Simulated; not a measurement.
Crystal: CsAu.

```
CELL_PARAMETERS angstrom
4.25800 0.00000 0.00000
0.00000 4.25800 0.00000
0.00000 0.00000 4.25800
ATOMIC_POSITIONS crystal
Au 0.00000 0.00000 0.00000
Cs 0.50000 0.50000 0.50000
```

Base run:

- Program: an electronic-structure code
- Functional: PBEsol
- Potentials or basis: all-electron LAPW, non-relativistic
- Cutoff: 122 eV (chosen from the basis error)
- Basis error allowed: 0.001 eV/atom
- k mesh: 6 × 6 × 6
- Occupations: fermi-dirac, width 0.05 eV
- Spin: no spin polarisation

Its results: pressure 1.7 GPa.

Question: The run is repeated on the same cell with these changes: potentials or basis from all-electron LAPW, non-relativistic to all-electron LAPW, inner shells corrected to Dirac's equation. What comes out?

Answer: Pressure -0.8 GPa.

Caveats: relativity is left out, which matters for the heavier elements (some runs).

Timing: of two timed runs behind this (PBEsol band structure; inputs of 2 atoms), the shorter took 19 s of wall time and the longer 20 s, on one thread of Arm Neoverse N1. The hosts were shared with other jobs. The program was a development build.
